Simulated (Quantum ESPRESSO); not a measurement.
## Cu2Se under changes of volume

One of the cells (16.276 Å³/atom); the others are scaled copies at fixed shape and fractional positions:

```
Se Cu
1.0
     0.00000    2.90101    2.90101
     2.90101    0.00000    2.90101
     2.90101    2.90101    0.00000
Se Cu
1 2
Cartesian
  0.0000 0.0000 0.0000
  1.4505 1.4505 1.4505
  4.3515 4.3515 4.3515
```

The cell comes from a database or a generator and needn't be the stable form of this composition.

```yaml
Program: Quantum ESPRESSO 7.5
Functional: PBE
Potentials_or_basis: SSSP 1.3 efficiency PBE
Cutoff: 748 eV
Density_cutoff: 5987 eV
k_mesh: 8 × 8 × 8
Occupations: fermi-dirac, width 0.05 eV
Spin: no spin polarisation
```

```tsv
volume (Å³/atom)	energy over the lowest point (meV/atom)	pressure (GPa)
15.300	?	?
15.625	14.18	5.1
15.951	5.52	3.0
16.276	0.95	1.1
16.602	0.00	-0.6
16.927	2.32	-2.1
17.253	7.52	-3.4
```

Q: What does the run at 15.300 Å³/atom give?

A: Energy over the lowest point 27.43 meV/atom; pressure 7.5 GPa.

Worked out: A Birch-Murnaghan fit of order 3 (a polynomial in V^(-2/3)) to the other rows has its minimum at 16.53 Å³/atom with B0 = V·E''(V) = 83 GPa and B' = 4.8. It gives 27.38 meV/atom at 15.300 Å³/atom, against the run's 27.43, and -dE/dV = 7.7 GPa, against 7.5.

Energies are extrapolated to zero smearing.

Caveats: the run has no spin polarisation.

Timing: 7 timed runs behind this (PBE single point; inputs of 3 atoms) took 41 to 48 s of wall time each (median 46 s), on one thread of Arm Neoverse V1. Launch command: `OMP_NUM_THREADS=1 pw.x -in pw.in > pw.out`. The hosts were shared with other jobs, which can slow a run.
